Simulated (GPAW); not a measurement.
Runs of GPAW 26.7.0 on ZnNi. The structure is cubic, space group Pm-3m (No. 221). Conventional cell: a = 2.908 Å, b = 2.908 Å, c = 2.908 Å, α = 90.00°, β = 90.00°, γ = 90.00°. Zn (site symmetry m-3m) is surrounded by 8 Ni at 2.52 Å. Ni (site symmetry m-3m) has 8 Zn at 2.52 Å as nearest neighbours. 

```csv
task,level,potentials or basis,spin,U,fixed moment (μB),cell,smearing,optimizer,fmax,max steps,convergence,smearing order,gap on the mesh (eV),pressure (GPa),moment (μB)
single point,LDA,"the program's PAW data sets (release 1.2.1) made for this functional, pw","collinear, ferromagnetic start",-,-,as given,gaussian 0.1 eV,-,-,-,-,-,none,(b),0.00
single point,PBE,"GPAW PAW data sets (gpaw-data 1.2.1), pw","collinear, ferromagnetic start",-,-,as given,gaussian 0.1 eV,-,-,-,-,-,none,-2.2,0.13
relaxation of cell and atoms,PBEsol+D4+U,"PAW data sets generated in the run's folder for this functional, pw","collinear, zero start",Ni d U = 6.2 eV,0.0,relaxed,fermi-dirac 0.1 eV,BFGS,0.01 eV/Å,40,density=1e-05 forces=0.0001,-,-,0.0,0.00
density of states,PBEsol+U,"PAW data sets generated in the run's folder for this functional, pw","collinear, ferromagnetic start",Ni d U = 5 eV,-,as given,methfessel-paxton 0.1 eV,-,-,-,-,1,none,-11.5,(a)
```

Alike in all rows: k mesh 9 × 9 × 9; cutoff (eV) 600.

Q: Fill in the values left out.

A: (a) 0.22; (b) -15.6.

Caveats: the stock nickel data set gives pressures a few GPa off other programs; the U is typed as a test and isn't derived for this compound (some runs); so large a pressure means that the cell lies far from this level's equilibrium, or that cutoff or potentials fall short (some runs); each step starts from the last one's moments, so a moment once lost doesn't come back (some runs); the real-space grid changes only in steps as the cell moves (some runs); the total moment is fixed, so each spin has its own Fermi level (some runs).

A gap of «none» marks a metal or a gap under the smearing width.

Time and hardware: 4 timed runs behind this (inputs of 2 atoms) took 46 s to 2.5 min of wall time each, on one thread of Arm Neoverse V1. For example: PBE single point, 46 s; LDA single point, 48 s; PBEsol+D4+U cell relaxation, 2.5 min. This isn't a like-for-like benchmark. The hosts were shared with other jobs.
